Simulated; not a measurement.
A run of the program:

File input.yaml:

```yaml
crystal:
  lattice:
    - [-1.9444506171, 1.9444506171, 6.0050082543]
    - [1.9444506171, -1.9444506171, 6.0050082543]
    - [1.9444506171, 1.9444506171, -6.0050082543]
  atoms:
    - { symbol: Eu, position: [0.350727, 0.357545, 0.003931], spin: 7.0 }
    - { symbol: Eu, position: [0.645792, 0.655356, 0.00266], spin: 7.0 }
    - { symbol: Cu, position: [0.007311, -0.003466, 0.001422], spin: 0.6 }
    - { symbol: O, position: [0.014628, 0.497578, 0.510566] }
    - { symbol: O, position: [0.503177, 0.002472, 0.505732] }
    - { symbol: O, position: [0.251544, 0.750659, 0.505677] }
    - { symbol: O, position: [0.75387, 0.250506, 0.499811] }
hamiltonian:
  xc: pbe
  pseudopotentials: { kind: paw }
magnetization:
  spin_polarized: true
kpoints:
  mp_grid: { grid: [10, 10, 10] }
scf:
  occupations: { method: fermi_dirac, width: 0.05 }
output:
  forces: true
  stress: true
  eigenvalues: true
```

Potentials or basis: built-in PAW.

Command:

```bash
$ dft run input.yaml --threads 4 --pin off --max-ram 10240MiB --backend cpu --events-out ev --progress --plain --runs-dir out
```

Hardware: 4 threads of Arm Neoverse V1, with other jobs on the host.

**Question.** Estimate the wall time of this run.

**Answer.** Run time: 11 min on 4 threads of Arm Neoverse V1, with other jobs on the host, peak memory 4.6 GiB. Counts: scf iterations 32, plane waves 1793, k points 504, bands 55.
